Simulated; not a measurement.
Here is a calculation.

Contents of input.yaml:

```yaml
crystal:
  lattice:
    - [-2.254859, 2.254859, 6.859903]
    - [2.254859, -2.254859, 6.859903]
    - [2.254859, 2.254859, -6.859903]
  atoms:
    - { symbol: Cu, position: [0.0, 0.0, 0.0] }
    - { symbol: Cl, position: [0.0, 0.5, 0.5] }
    - { symbol: Cl, position: [0.5, 0.0, 0.5] }
hamiltonian:
  xc: pbe
  pseudopotentials: { kind: paw }
kpoints:
  mp_grid: { grid: [8, 8, 8] }
  band_path:
    path:
      - [[0.0, 0.0, 0.0], [-0.5, 0.5, 0.0], [-0.5, 0.5, -0.0540222707], [-0.2770111353, 0.2770111353, -0.2770111353], [0.0, 0.0, 0.0], [0.5, 0.5, -0.5], [0.2770111353, 0.7229888647, -0.7229888647], [0.0, 0.5, -0.5], [-0.25, 0.75, -0.25], [0.0540222707, 0.9459777293, -0.5], [0.5, 0.5, -0.5]]
      - [[-0.5, 0.5, 0.0], [-0.25, 0.75, -0.25]]
    npoints: 14
scf:
  occupations: { method: fermi_dirac, width: 0.05 }
  n_extra_bands: 7
output:
  forces: true
  stress: true
  eigenvalues: true
  fatbands: false
  write_density: true
  write_potential: true
  elf: true
  volumetric_format: npy
```

Potentials or basis: built-in PAW.

Command:

```bash
$ dft run input.yaml --threads 2 --pin off --max-ram 5632MiB --backend cpu --events-out ev --progress --plain --runs-dir out
```

Q: What does it give for the band gap on the k mesh?

A: None (metal or under the smearing width).

Q: Predict the pressure.

A: 0.3 GPa.

Levels at the corners of the path, in eV from the Fermi level:
```
point  band 13  band 14  band 15  band 16  band 17  band 18  band 19  band 20
    Γ    -1.51    -1.29    -0.99    -0.67    -0.67     3.17     5.76     7.92
    X    -0.81    -0.31    -0.31     0.21     1.96     5.33     8.22     8.37
    Y    -0.81    -0.35    -0.32     0.15     1.84     5.39     7.93     8.32
    S    -1.51    -1.34    -0.55    -0.43    -0.35     6.41     6.46     7.94
    Γ    -1.51    -1.29    -0.99    -0.67    -0.67     3.17     5.76     7.92
    Z    -1.51    -1.29    -0.98    -0.67    -0.67     3.25     6.07     7.30
   S1    -1.51    -1.34    -0.55    -0.43    -0.35     6.41     6.46     7.94
    N    -1.51    -1.34    -0.54    -0.42    -0.33     6.45     6.53     8.02
    P    -0.81    -0.31    -0.31     0.21     1.96     5.33     8.14     8.38
   Y1    -0.81    -0.35    -0.32     0.15     1.84     5.39     7.93     8.32
    Z    -1.51    -1.29    -0.98    -0.67    -0.67     3.25     6.07     7.30
    X    -0.81    -0.31    -0.31     0.21     1.96     5.33     8.22     8.37
    P    -0.81    -0.31    -0.31     0.21     1.96     5.33     8.14     8.38
```

Caveat: an odd number of electrons without spin polarisation forces a metal; a magnetic or distorted state may lie lower; the run has no spin polarisation; semilocal functionals often make such compounds metallic where correlation or magnetic order opens a gap, which also shifts bond lengths. With open d or f shells a metallic result of PBE can be an artefact of self-interaction; +U or a hybrid may open a gap.

Cost: the PBE band structure behind this (3 atoms in its input) took 9.6 s on 2 threads of Arm Neoverse V2, with a peak memory of 0.64 GiB. The host was shared, and the program was a development build.
